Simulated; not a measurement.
Runs of the program on CuO. The structure is monoclinic, space group Cc (No. 9). The conventional cell has a = 4.689 Å, b = 3.427 Å, c = 5.132 Å, α = 90.00°, β = 99.65°, γ = 90.00°. Around Cu (site symmetry 1) lie 4 O at 1.91 to 2.02 Å. Around O (site symmetry 1) lie 4 Cu at 1.91 to 2.02 Å.

```tsv
task	level	potentials or basis	U	cell	k mesh	cutoff (eV)	points for each segment of the path	hubbard projectors	double counting	mesh quality	gap on the mesh (eV)	pressure (GPa)	V0 of scaled cells (Å³/atom)	relaxed volume (Å³/atom)	B0 (GPa)	largest force (eV/Å)
relaxation of cell and atoms	RPBE	built-in PAW	-	relaxed	10 × 10 × 5	420	-	-	-	not flagged	none	0.0	-	11.61	-	-
equation of state	r2SCAN	built-in PAW	-	as given	10 × 10 × 5	500	-	-	-	not flagged	-	-	10.09	-	(b)	-
relaxation of cell and atoms	PBEsol+D3(BJ)	built-in PAW	-	relaxed	10 × 10 × 5	420	-	-	-	not flagged	none	0.0	-	10.43	-	-
equation of state	PBE	NC	-	as given	10 × 10 × 5	1252	-	-	-	not flagged	-	-	10.50	-	161	-
relaxation of cell and atoms	LDA	built-in PAW	-	relaxed	10 × 10 × 5	420	-	-	-	not flagged	none	0.0	-	10.27	-	-
band structure	PBEsol+U	built-in PAW	Cu d U = 4.5 eV	as given	10 × 10 × 5	420	14	ortho-atomic (the default)	fll (the default)	not flagged	none	-0.6	-	-	-	0.78
single point	PBE	built-in PAW	-	as given	3 × 3 × 2	420	-	-	-	coarse	none	(a)	-	-	-	0.83
band structure	PBE	built-in PAW	-	as given	10 × 10 × 5	420	14	-	-	not flagged	none	5.7	-	-	-	0.76
```

Alike in all rows: no spin polarisation; smearing fermi-dirac 0.05 eV.

Question: Fill in the values left out.

Answer: (a) 5.5; (b) 186.

Caveats: some runs use coarse meshes; the run has no spin polarisation; semilocal functionals often make such compounds metallic where correlation or magnetic order opens a gap, which also shifts bond lengths (some runs); the PAW data sets come from PBE, with cores solved anew for the run's functional, which leaves a small shift of forces and pressure (some runs); the plane-wave basis is chosen anew once the cell has moved, so the energies of steps on either side of that aren't comparable (some runs); the cell was scaled at fixed shape and fractional positions, which overstates the stiffness of a crystal with free parameters, most of all of layers and chains (some runs); the volume moved by +14 % from the deposited cell, more than functionals usually miss (some runs); the PAW data sets were made with another functional, which shifts forces and pressure a little (some runs).

A gap of «none» marks a metal or a gap under the smearing width.

Time and hardware: 8 timed runs behind this (inputs of 4 atoms) took 0.67 s to 3.6 min of wall time each (median 2.4 min), on 2 threads of Arm Neoverse V1 or Arm Neoverse V2. Of these: PBE single point, 0.67 s; PBE band structure, 12 s; r2SCAN equation of state, 2.3 min; LDA cell relaxation, 2.6 min; RPBE cell relaxation, 3.4 min; PBEsol+D3(BJ) cell relaxation, 3.6 min. Launch command of the longest: `dft run input.yaml --threads 2 --pin off --max-ram 5632MiB --backend cpu --events-out ev --progress --plain --runs-dir out`. The times give a sense of scale, and aren't a controlled comparison. The hosts were shared, and the program was a development build.
